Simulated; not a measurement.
# HfSiO4: from supercell energies to defect levels (Hf on the Si site)

The calculation used DFT PBE, scalar-relativistic, plane waves, PAW. (420 eV cutoff, 2×2×2 k-mesh, shifted by half a step, Gaussian smearing of 0.01 eV, collinear spin in charge +1, -1 alone)

Host crystal, relaxed:

```
Hf Si O
1.0
    -3.32275    3.32275    3.00722
     3.32275   -3.32275    3.00722
     3.32275    3.32275   -3.00722
Hf Si O
2 2 8
Direct
  0.75000 0.25000 0.50000
  0.00000 0.00000 0.00000
  0.25000 0.75000 0.50000
  0.50000 0.50000 0.00000
  0.13474 0.31893 0.81581
  0.06893 0.75313 0.68419
  0.50313 0.31893 0.18419
  0.06893 0.38474 0.31581
  0.61526 0.93107 0.68419
  0.68107 0.86526 0.18419
  0.24687 0.93107 0.31581
  0.68107 0.49687 0.81581
```

The Hf on the Si site was set at (0.250, 0.750, 0.500) of the host cell, in a supercell of 48 sites (531 Å³), relaxed at fixed cell in each charge q. The host's Kohn–Sham gap is 5.31 eV and its static dielectric constant 12.6 (mean). For each charge: the supercell's free energy over the neutral one with q electrons exchanged at the valence band top, F(q) − F(0) + qE_v; the image-charge term; and the term that aligns the potential far from the defect with the host's.

Spin-orbit coupling is left out, which matters for the bands and energies of heavy elements.

```csv
q,F(q) − F(0) + qE_v (eV),image charge (eV),alignment (eV)
+1,-0.474,0.203,0.458
0,0.000,0.000,0.000
-1,5.841,0.203,-0.700
```

Task: Add the terms and find the levels between neighbouring charges, ε(q/q′) = [A(q′) − A(q)]/(q − q′), with and without the two corrections.

Result: A(q): 0.188 eV for +1, 0.000 eV for 0, 5.344 eV for -1.
| level | corrected (eV over E_v) | uncorrected (eV) |
| --- | --- | --- |
| (+1/0) | -0.19 | 0.47 |
| (0/-1) | 5.34 | 5.84 |

As a check, a point charge in a simple cubic cell of this volume has q²αe²/(2εL) = 0.200 q² eV (e² = 14.40 eV Å, α = 2.837, L = 8.10 Å); the shape of the real cell can change it somewhat. The term grows as q², so it pushes donor levels down and acceptor levels up. The program doubts the alignment for q = +1, -1, so levels beside it are uncertain by about that term.

Task: Which of these charges is lowest with the Fermi level at the valence band top, at mid-gap and at the conduction band bottom?

Result: The line A(q) + qE_F that lies lowest gives the charge: 0 at E_F = 0.00 eV, 0 at E_F = 2.65 eV, 0 at E_F = 5.31 eV. (+1/0) and (0/-1) fall outside this Kohn–Sham gap, so the change of charge isn't reached within it; the real gap is usually wider and may hold a localised level, while a level that comes from a carrier in the host's bands only marks the band edge and moves with it. In charge +1, -1 the cell has partly filled levels, from a carrier spread over the host's bands, a defect level that the small cell broadens into a band, or a degenerate defect level that the symmetric start can't split, so the levels beside it are doubtful. In charge +1 the extra carrier may sit in the host's bands, sampled away from their edge; a term of -0.19 eV would put the level beside it at that edge (it also undoes corrections that don't apply to a spread carrier) and isn't included above. In charge -1 the extra carrier may sit in the host's bands, sampled away from their edge; a term of -0.02 eV would put the level beside it at that edge (it also undoes corrections that don't apply to a spread carrier) and isn't included above. Without the alignment that the program doubts, the level (+1/0) would lie at 0.27 eV, inside the gap, so these runs don't decide whether the defect changes charge there. Charges beyond those computed could lie lower near the band edges.

Task: The neutral defect forms at 0.76 eV with atoms taken from and returned to the elements. What are the formation energies at those three Fermi levels, and what share of sites would hold the defect at 1200 K with E_F at mid-gap, if the host still stood at that temperature?

Result: E_f = E_f(0) + A(q) + qE_F = 0.76, 0.76, 0.76 eV. In the dilute limit the share is exp(−E_f/k_BT) = exp(−0.759/0.1034) = 6.5×10⁻⁴, leaving out degeneracy and vibrational entropy. Both elements stand at their elemental potentials, a limit that the host or competing compounds often put out of reach. The small cell and the narrow Kohn–Sham gap leave errors of tenths of an eV or more, which change the share by orders of magnitude.

Among the computed charges, Hf on the Si site is neutral at mid-gap, as expected for an isovalent substitution: Hf and Si are both tetravalent in the silicate, so the exchange leaves no electron or hole to compensate. The added carriers enter host bands, mainly O 2p at the valence edge and Hf 5d at the conduction edge. The charged runs therefore give no firm evidence of a deep donor or acceptor level.

The cost of the substitution is probably mostly elastic and local, since Hf⁴⁺ is much larger than Si⁴⁺ and poorly suited to a tetrahedral oxygen cage. The modest 0.76 eV doesn't measure that misfit alone. Hf binds oxygen more strongly than Si does, so exchanging the elements gains oxide bond energy that offsets part of the strain. In equilibrium with HfO₂ and SiO₂ that gain would be largely cancelled by the chemical potentials, making the defect costlier and much rarer. The fraction at 1200 K thus reflects strongly Hf-favouring conditions, not the disorder expected in ordinary hafnon.

Timing: 7 of the runs behind this (inputs of 2 to 48 atoms) took 1.4 s to 12 min of wall time each (median 39 s), on 1 to 4 threads of Intel Xeon Platinum 8259CL (Skylake/Cascade Lake) or Intel Xeon Platinum 8488C (Sapphire Rapids), where recorded. Among them: PBE single point, 13 s on 4 threads; PBE relaxation (3 runs), 2.6 to 12 min each on 4 threads. Launch command of the longest: `dft run input.yaml --threads 4 --pin off --max-ram 10240MiB --backend cpu --events-out ev --progress --plain --runs-dir out`. The times give a sense of scale, and aren't a controlled comparison. Some machines were shared, so the times are rough. The program was a development build.
